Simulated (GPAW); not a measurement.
# Ta2Se (P4/nmm) in GPAW: a series of runs

Aim: see how the results for Ta2Se move with the level of theory and the settings. Levels: LDA, PBEsol. Tasks: single point.

Program: GPAW 26.7.0. These are calculated values, not measurements. Logs are shortened: lines on timing, memory, paths and dates and some standing lists are left out, and cuts for length are marked. The log counts tension as positive stress, the text compression.

## (1) Starting point

The structure is tetragonal, space group P4/nmm (No. 129). The conventional cell has a = 3.375 Å, b = 3.375 Å, c = 9.832 Å, α = 90.00°, β = 90.00°, γ = 90.00°. Around Ta (site symmetry 4mm) lie 9 Ta at 2.83 to 3.17 Å and 1 Se at 2.84 Å. Ta (site symmetry 4mm) has 4 Se at 2.67 Å and 4 Ta at 2.90 Å as nearest neighbours. Se (site symmetry 4mm) is surrounded by 5 Ta at 2.67 to 2.84 Å.

## (2) Single point, LDA

Contents of run.py:

```python
from ase import Atoms
from ase.dft.bandgap import bandgap
from ase.io import write
from ase.units import GPa
from gpaw import GPAW, PW

atoms = Atoms(['Ta', 'Ta', 'Ta', 'Ta', 'Se', 'Se'],
              cell=[[3.375, 0.0, 0.0],
                    [0.0, 3.375, 0.0],
                    [0.0, 0.0, 9.832]],
              scaled_positions=[[0.0, 0.5, 0.9224],
                                [0.5, 0.0, 0.0776],
                                [0.0, 0.5, 0.2447],
                                [0.5, 0.0, 0.7553],
                                [0.0, 0.5, 0.6335],
                                [0.5, 0.0, 0.3665]],
              pbc=True)

calc = GPAW(mode=PW(450),
            xc='LDA',
            kpts={'size': (6, 6, 3), 'gamma': True},
            occupations={'name': 'fermi-dirac', 'width': 0.05},
            nbands=56,
            maxiter=120,
            txt='gpaw.txt')
atoms.calc = calc
energy = atoms.get_potential_energy()
forces = atoms.get_forces()
stress = atoms.get_stress()
calc.write('gs.gpw')
write('result.traj', atoms)
print(f'Energy: {energy:.6f} eV')
print('Forces (eV/A):')
print(forces.round(4))
print('Stress (GPa):', (stress / GPa).round(3))
print('Fermi level:', round(calc.get_fermi_level(), 4), 'eV')
print(f'Gap: {bandgap(calc)[0]:.4f} eV, direct: {bandgap(calc, direct=True)[0]:.4f} eV')
```

Potentials or basis: the program's PAW data sets (release 1.2.1) made for this functional, pw.

Launch:

```
$ OMP_NUM_THREADS=1 python run.py
```

gpaw.txt:

```text
__  _  _
 | _ |_)|_||  |
 |__||  | ||/\| - 26.7.0

Input parameters:
  mode=PW(ecut=450.00000000000006),
  kpts=MonkhorstPack(size=(6, 6, 3), gamma=True),
  maxiter=120,
  nbands=56,
  occupations=Occupations(name='fermi-dirac', width=0.05),
  xc=XC(name='LDA')

Diagonalizing LCAO Hamiltonian
Converting LCAO to pw mode
   .-------.
  /|       |
 *Ta       |
 | |       |
 | |       |
 |Se Ta    |
 | |       |
 | |       |
 | |       |
 | |       |
 |Ta Se    |
 | |       |
 | .-------.
 |/  Ta   /
 *-------*

Atoms  # Å, Bohr magnetons
|   | symbol |        x |        y |        z |    initial magnetic moments |
|---|--------|----------|----------|----------|-----------------------------|
| 0 |     Ta | 0.000000 | 1.687500 | 9.069037 | ( 0.0000,  0.0000,  0.0000) |
| 1 |     Ta | 1.687500 | 0.000000 | 0.762963 | ( 0.0000,  0.0000,  0.0000) |
| 2 |     Ta | 0.000000 | 1.687500 | 2.405890 | ( 0.0000,  0.0000,  0.0000) |
| 3 |     Ta | 1.687500 | 0.000000 | 7.426110 | ( 0.0000,  0.0000,  0.0000) |
| 4 |     Se | 0.000000 | 1.687500 | 6.228572 | ( 0.0000,  0.0000,  0.0000) |
| 5 |     Se | 1.687500 | 0.000000 | 3.603428 | ( 0.0000,  0.0000,  0.0000) |

Unit cell  # Å
| periodic |        x |        y |        z |  lengths |    angles |
|----------|----------|----------|----------|----------|-----------|
|      yes | 3.375000 | 0.000000 | 0.000000 | 3.375000 | 90.000000 |
|      yes | 0.000000 | 3.375000 | 0.000000 | 3.375000 | 90.000000 |
|      yes | 0.000000 | 0.000000 | 9.832000 | 9.832000 | 90.000000 |

Number of symmetries: 8
Symmetry operations  # r_c * U_cc + t_c -> r_c
|   | kind |            matrix            |
|---|------|------------------------------|
| 0 |  E   |  1, 0, 0,  0, 1, 0,  0, 0, 1 |
| 1 |  σ   |  1, 0, 0,  0,-1, 0,  0, 0, 1 |
| 2 |  C2  |  0, 1, 0,  1, 0, 0,  0, 0,-1 |
| 3 |  S4  |  0, 1, 0, -1, 0, 0,  0, 0,-1 |
| 4 |  S4  |  0,-1, 0,  1, 0, 0,  0, 0,-1 |
| 5 |  C2  |  0,-1, 0, -1, 0, 0,  0, 0,-1 |
| 6 |  σ   | -1, 0, 0,  0, 1, 0,  0, 0, 1 |
| 7 |  C2  | -1, 0, 0,  0,-1, 0,  0, 0, 1 |

BZ-sampling:
  Number of BZ points: 108
  Number of IBZ points: 20

  Monkhorst-Pack size: [6, 6, 3]
  Monkhorst-Pack shift: [0.08333333333333333, 0.08333333333333333, 0.0]

K-points  # in reciprocal-cell coordinates
|     |                                coordinates |     weight |
|-----|--------------------------------------------|------------|
|   0 | (  0.00000000,   0.00000000,   0.00000000) | 0.00925926 |
|   1 | (  0.00000000,   0.00000000,   0.33333333) | 0.01851852 |
|   2 | (  0.16666667,   0.00000000,   0.00000000) | 0.03703704 |
|   3 | (  0.16666667,   0.00000000,   0.33333333) | 0.07407407 |
|   4 | (  0.16666667,   0.16666667,   0.00000000) | 0.03703704 |
|   5 | (  0.16666667,   0.16666667,   0.33333333) | 0.07407407 |
|   6 | (  0.33333333,   0.00000000,   0.00000000) | 0.03703704 |
|   7 | (  0.33333333,   0.00000000,   0.33333333) | 0.07407407 |
|   8 | (  0.33333333,   0.16666667,   0.00000000) | 0.07407407 |
|   9 | (  0.33333333,   0.16666667,   0.33333333) | 0.14814815 |
| ... |                                            |            |
|  19 | (  0.50000000,   0.50000000,   0.33333333) | 0.01851852 |

Plane wave coefficients: 2460
Cutoff: 450.00000000000006 eV

Spin-components: 1 (collinear spins)
Bands:           56
Projectors:      34
Spin-degeneracy: 2
Datatype:        complex128

Parallelization:
  kpt:    1
  domain: 1
  band:   1

Density:
  Valence electrons: 64.0
  Components: 1
  Grid points: [18 18 49]
  Charge: 0.0  # |e|

Potential:
  Grid points: [18 18 49]

species:
  Ta:
    name:    Tantalum
    Z:       73.0
    valence: 13
    core:    60
    charge:  0.0  # [|e|]
    compensation charges:
      type: gauss
      rc: 0.42  # [Å]
      lmax: 2
    cutoffs:
      filter: 2.36  # [Å]
      core: 3.45  # [Å]
    projectors
    | kind |    occ | energy [eV] | rcut [Å] |
    |------|--------|-------------|----------|
    |   5s |  2.000 |     -72.979 |    1.365 |
    |   6s |  2.000 |      -5.599 |    1.365 |
    |   5p |  6.000 |     -39.590 |    1.349 |
    |   6p |  0.000 |      -1.483 |    1.349 |
    |   5d |  3.000 |      -3.794 |    1.307 |
    |    d |        |      23.417 |    1.307 |

    Using partial waves for Ta as LCAO basis

  Se:
    name:    Selenium
    Z:       34.0
    valence: 6
    core:    28
    charge:  0.0  # [|e|]
    compensation charges:
      type: gauss
      rc: 0.27  # [Å]
      lmax: 2
    cutoffs:
      filter: 1.77  # [Å]
      core: 2.67  # [Å]
    projectors
    | kind |    occ | energy [eV] | rcut [Å] |
    |------|--------|-------------|----------|
    |   4s |  2.000 |     -17.472 |    0.847 |
    |   4p |  4.000 |      -6.656 |    1.005 |
    |    s |        |       9.739 |    0.847 |
    |    p |        |      20.555 |    1.005 |
    |    d |        |       0.000 |    0.847 |

    Using partial waves for Se as LCAO basis

Reference energy: -1827723.625608  # eV

eigensolver:
  PPCG
  Converge bands: occupied
  niter=2

density mixing:
  MSR1-Mixer
  Pratt-step length: 0.05
  Maximum mixing coefficient: 0.75
  Old densities: 10
  SVD Regularization: 0.005
  Good broyden scale: 1.0
  Trust region scale: 1.0
  Backstep threshold: 4.0
  History deletion threshold: 6.0
  Fourier metric: weight=20.0, sigma=0.015

occupation numbers:
  Fermi-Dirac:
    width: 0.0500  # eV

poisson solver:
  ecut: 3600.0000000000005  # eV

xc functional:
  name: None

convergence criteria:
- Maximum [total energy] change in last 3 cyles: 0.0005 eV / valence electron
- Maximum integral of absolute [dens]ity change: 0.0001 electrons / valence electron
- Maximum integral of absolute [eigenst]ate change: 4e-08 eV^2 / valence electron
maximum number of iterations: 120

SCF iterations
|iter     | |      energy | eigst |  dens |
|---------|-|-------------|-------|-------|
|iter:   1| |  -57.907342 | +0.15 |       |
|iter:   2| |  -56.022005 | -1.78 | -1.13 |
|iter:   3| |  -55.224671 | -1.70 | -1.26 |
|iter:   4| |  -55.031929 | -1.98 | -1.43 |
|iter:   5| |  -54.898562 | -2.10 | -1.64 |
|iter:   6| |  -54.905113 | -3.51 | -2.17 |
|iter:   7| |  -54.903755c| -4.09 | -2.46 |
|iter:   8| |  -54.902848c| -4.60 | -2.79 |
|iter:   9| |  -54.902839c| -6.05 | -3.61 |
|iter:  10| |  -54.902839c| -7.01 | -4.11c|
|iter:  11| |  -54.902840c| -7.90c| -4.66c|

Converged in 11 steps
Energy contributions relative to reference atoms: (reference = -1827723.625608)

Energy contributions:
  Kinetic:          35.810412
  Coulomb:         -36.947713
  Zero:             -1.206014
  External:          0.000000
  Xc:              -52.546207
  Entropy:          -0.026637
  Spinorbit:         0.000000
  ----------------------------
  Free energy:     -54.916158
  Extrapolated:    -54.902840

dipole moment: (-36.736278, -36.736278, 0.000047)  # |e|*Ang

Fermi level: 11.048
Eigenvalues  # (at kpt = [0.000, 0.000, 0.000])
| band index |      eig [eV] | occ [0-2] |
|------------|---------------|-----------|
|          0 |       -57.174 |     2.000 |
|        ... |               |           |
|         22 |         7.096 |     2.000 |
|         23 |         7.823 |     2.000 |
|         24 |         7.911 |     2.000 |
|         25 |         7.911 |     2.000 |
|         26 |         8.461 |     2.000 |
|         27 |         8.461 |     2.000 |
[... 8 lines left out ...]
|         36 |        12.635 |     0.000 |
|         37 |        13.081 |     0.000 |
|        ... |               |           |
|         55 |        23.743 |     0.000 |

No gap
No difference between direct/indirect transitions

Forces  # eV/Ang
|        x |       y |        z |
|----------|---------|----------|
| -0.00000 | 0.00000 |  0.23260 |  # Ta   0
|  0.00000 | 0.00000 | -0.23260 |  # Ta   1
|  0.00000 | 0.00000 | -0.27576 |  # Ta   2
|  0.00000 | 0.00000 |  0.27576 |  # Ta   3
|  0.00000 | 0.00000 |  0.33842 |  # Se   4
|  0.00000 | 0.00000 | -0.33842 |  # Se   5

Stress tensor  # eV/Ang^3
|        x |        y |        z |
|----------|----------|----------|
| 0.043077 | 0.000000 | 0.000000 |
| 0.000000 | 0.043077 | 0.000000 |
| 0.000000 | 0.000000 | 0.042693 |

# Writing to gs.gpw (mode='')
```

It took 53 s on 1 thread of Arm Neoverse V2, shared host; peak memory 0.21 GiB.

What came out:

| Property | Result |
| --- | --- |
| Free energy | -54.9162 eV |
| Pressure | -6.9 GPa |
| Largest force | 0.338 eV/Å |
| Band gap on the k mesh | none (metal or under the smearing width) |

Forces on the atoms (eV/Å):
```
Ta   0.000  0.000  0.233
Ta   0.000  0.000 -0.233
Ta   0.000  0.000 -0.276
Ta   0.000  0.000  0.276
Se   0.000  0.000  0.338
Se   0.000  0.000 -0.338
```

Caveat: the cutoff is short for stress and forces, so pressures can be off by a GPa or more.

## (3) Single point, PBEsol

run.py: that of step 2 with these lines changed.

```diff
@@ -4,3 +4,5 @@
 from ase.units import GPa
-from gpaw import GPAW, PW
+from gpaw import GPAW, PW, setup_paths
+
+setup_paths.insert(0, '.')
 
@@ -19,3 +21,3 @@
 calc = GPAW(mode=PW(450),
-            xc='LDA',
+            xc='PBEsol',
             kpts={'size': (6, 6, 3), 'gamma': True},
```

Potentials or basis: PAW data sets generated in the run's folder for this functional, pw.

Launch:

```
$ gpaw-setup -f PBEsol Se Ta
$ OMP_NUM_THREADS=1 python run.py
```

gpaw.txt:

```text
__  _  _
 | _ |_)|_||  |
 |__||  | ||/\| - 26.7.0

Input parameters:
  mode=PW(ecut=450.00000000000006),
  kpts=MonkhorstPack(size=(6, 6, 3), gamma=True),
  maxiter=120,
  nbands=56,
  occupations=Occupations(name='fermi-dirac', width=0.05),
  xc=XC(name='PBEsol')

Diagonalizing LCAO Hamiltonian
Converting LCAO to pw mode
   .-------.
  /|       |
 *Ta       |
 | |       |
 | |       |
 |Se Ta    |
 | |       |
 | |       |
 | |       |
 | |       |
 |Ta Se    |
 | |       |
 | .-------.
 |/  Ta   /
 *-------*

Atoms  # Å, Bohr magnetons
|   | symbol |        x |        y |        z |    initial magnetic moments |
[... 167 lines left out ...]
|iter:   6| |  -52.938475 | -3.50 | -2.19 |
|iter:   7| |  -52.937813c| -4.08 | -2.48 |
|iter:   8| |  -52.936933c| -4.60 | -2.80 |
|iter:   9| |  -52.936934c| -6.10 | -3.65 |
|iter:  10| |  -52.936935c| -7.05 | -4.14c|
|iter:  11| |  -52.936935c| -8.01c| -4.69c|

Converged in 11 steps
Energy contributions relative to reference atoms: (reference = -1828301.224446)

Energy contributions:
  Kinetic:          37.915877
  Coulomb:         -38.991413
  Zero:             -1.173188
  External:          0.000000
  Xc:              -50.674753
  Entropy:          -0.026915
  Spinorbit:         0.000000
  ----------------------------
  Free energy:     -52.950393
  Extrapolated:    -52.936935

dipole moment: (-36.670917, -36.670917, 0.000046)  # |e|*Ang

Fermi level: 11.248
Eigenvalues  # (at kpt = [0.000, 0.000, 0.000])
| band index |      eig [eV] | occ [0-2] |
|------------|---------------|-----------|
|          0 |       -56.983 |     2.000 |
|        ... |               |           |
|         22 |         7.262 |     2.000 |
|         23 |         7.992 |     2.000 |
|         24 |         8.083 |     2.000 |
|         25 |         8.083 |     2.000 |
|         26 |         8.637 |     2.000 |
|         27 |         8.637 |     2.000 |
[... 8 lines left out ...]
|         36 |        12.851 |     0.000 |
|         37 |        13.288 |     0.000 |
|        ... |               |           |
|         55 |        23.736 |     0.000 |

No gap
No difference between direct/indirect transitions

Forces  # eV/Ang
|       x |       y |        z |
|---------|---------|----------|
| 0.00000 | 0.00000 |  0.18333 |  # Ta   0
| 0.00000 | 0.00000 | -0.18333 |  # Ta   1
| 0.00000 | 0.00000 | -0.19294 |  # Ta   2
| 0.00000 | 0.00000 |  0.19294 |  # Ta   3
| 0.00000 | 0.00000 |  0.12639 |  # Se   4
| 0.00000 | 0.00000 | -0.12639 |  # Se   5

Stress tensor  # eV/Ang^3
|        x |        y |        z |
|----------|----------|----------|
| 0.016623 | 0.000000 | 0.000000 |
| 0.000000 | 0.016623 | 0.000000 |
| 0.000000 | 0.000000 | 0.018370 |

# Writing to gs.gpw (mode='')
```

It took 58 s on 1 thread of Arm Neoverse V2, shared host; peak memory 0.22 GiB.

Results:

```yaml
Free_energy: -52.9504 eV
Pressure: -2.8 GPa
Largest_force: 0.193 eV/Å
Band_gap_on_the_k_mesh: none (metal or under the smearing width)
```

Forces on the atoms (eV/Å):
```
Ta   0.000  0.000  0.183
Ta   0.000  0.000 -0.183
Ta   0.000  0.000 -0.193
Ta   0.000  0.000  0.193
Se   0.000  0.000  0.126
Se   0.000  0.000 -0.126
```

Levels at points of the mesh, in eV from the Fermi level:
| k point | band 29 | band 30 | band 31 | band 32 | band 33 | band 34 | band 35 | band 36 |
| --- | --- | --- | --- | --- | --- | --- | --- | --- |
| (0.00, 0.00, 0.00) | -1.27 | -0.15 | 0.15 | 0.15 | 0.37 | 0.37 | 0.65 | 1.22 |
| (0.50, 0.00, 0.00) | -1.39 | -1.39 | -1.20 | -1.20 | 0.54 | 0.54 | 1.22 | 1.22 |
| (0.50, 0.50, 0.00) | -1.92 | -1.92 | -0.40 | -0.40 | 1.26 | 1.26 | 2.73 | 2.73 |

Caveat: the cutoff is short for stress and forces, so pressures can be off by a GPa or more. Spin-orbit coupling is left out, which matters for the levels of Ta.
